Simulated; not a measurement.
**Hf2SnC: further runs on the relaxed cell**

One table from this session's results is given with a row withheld; the runs are named, their logs left out.

Method: DFT PBE, scalar-relativistic, plane waves, PAW.

### The structure to begin with

It takes space group P6_3/mmc (No. 194, hexagonal). The conventional cell has a = 3.345 Å, b = 3.345 Å, c = 14.485 Å, α = 90.00°, β = 90.00°, γ = 120.00°. Around Hf (site symmetry 3m) lie 3 C at 2.29 Å. Around Sn (site symmetry -6m2) lie 6 Hf at 3.08 Å and 6 Sn at 3.35 Å. C (site symmetry -3m) is surrounded by 6 Hf at 2.29 Å.

Structure file:

```cif
data_structure
_symmetry_space_group_name_H-M 'P6_3/mmc'
_symmetry_Int_Tables_number 194
_cell_length_a 3.3455
_cell_length_b 3.3455
_cell_length_c 14.4847
_cell_angle_alpha 90.000
_cell_angle_beta 90.000
_cell_angle_gamma 120.000
_cell_volume 140.40
loop_
_atom_site_label
_atom_site_type_symbol
_atom_site_symmetry_multiplicity
_atom_site_Wyckoff_symbol
_atom_site_fract_x
_atom_site_fract_y
_atom_site_fract_z
_atom_site_occupancy
Hf1 Hf 4 f 0.33333 0.66667 0.08460 1
Sn1 Sn 2 d 0.33333 0.66667 0.75000 1
C1 C 2 a 0.00000 0.00000 0.00000 1
```

It goes back to an entry of the Materials Project, which need not be the stable form.

It is the result of an earlier relaxation at this level (volume 17.55 Å³/atom; gap on the mesh: none (metal)).

The first run:

Contents of input.yaml:

```yaml
crystal:
  lattice:
    - [3.3116724342, 0.0, 0.0]
    - [-1.6558362171, 2.8679924571, 0.0]
    - [0.0, 0.0, 14.3383751647]
  atoms:
    - { symbol: Hf, position: [0.3333333333, 0.6666666667, 0.0845995291] }
    - { symbol: Hf, position: [0.6666666667, 0.3333333333, 0.5845995291] }
    - { symbol: Hf, position: [0.6666666667, 0.3333333333, 0.9154004709] }
    - { symbol: Hf, position: [0.3333333333, 0.6666666667, 0.4154004709] }
    - { symbol: Sn, position: [0.3333333333, 0.6666666667, 0.75] }
    - { symbol: Sn, position: [0.6666666667, 0.3333333333, 0.25] }
    - { symbol: C, position: [0.0, 0.0, 0.0] }
    - { symbol: C, position: [0.0, 0.0, 0.5] }
basis:
  ecutwfc: 420
kpoints:
  mp_grid: { grid: [12, 12, 4] }
hamiltonian:
  xc: pbe
scf:
  occupations: { method: gaussian, width: 0.1 }
output:
  forces: true
  stress: true
  eigenvalues: true
relax:
  adjacent_minimum: "off"
  f_tol: 0.01
  max_steps: 30
  cell: { stress_tol: 0.1, fix: [volume] }
```

Run with:

```bash
$ dft run input.yaml --threads 2 --pin off --max-ram 5120MiB --backend cpu --events-out ev --progress --plain --runs-dir out
```

Among the steps run: Volume × 0.97; Volume × 1.03; Volume × 0.94; Volume × 1.06; Volume × 0.91; The cell scaled to 1.10 of its volume; Volume × 0.88.

One table of the session follows, with a row left open; its other results are not shown here.

It belongs to the step «Equation of state». 

| volume (Å³/atom) | energy above the lowest point (meV/atom) | pressure (GPa) |
| --- | --- | --- |
| 15.444 | 135.8 | 23.33 |
| 15.970 | 71.8 | 15.94 |
| 16.496 | 30.2 | 9.71 |
| 17.023 | ? | ? |
| 17.549 | 0.0 | 0.00 |
| 18.076 | 6.4 | -3.79 |
| 18.602 | 24.3 | -7.00 |
| 19.304 | 62.9 | -10.44 |

Q: Estimate the row for volume (Å³/atom) = 17.023 from the others.

Worked estimate for «energy above the lowest point (meV/atom)». A straight line through the neighbours (16.496, 30.2) and (17.549, 0.0) gives 30.2 + (0.0 − 30.2) × (17.023 − 16.496) / (17.549 − 16.496) = 15.1; a parabola fitted to 4 rows on both sides gives 7.1.

**Answer.** energy above the lowest point (meV/atom): 7.2; pressure (GPa): 4.45. In «energy above the lowest point (meV/atom)» the line misses by +7.9 and the parabola by -0.1.

Wall times with 8 atoms in the input, where recorded: PBE fixed-volume relaxation (7 runs), 99 s to 2.9 min each; PBE cell relaxation, 3 min. They ran on 2 threads of Intel Xeon at 2.7 GHz. This isn't a like-for-like benchmark. The hosts were shared, so the times are rough. The program was a development build.
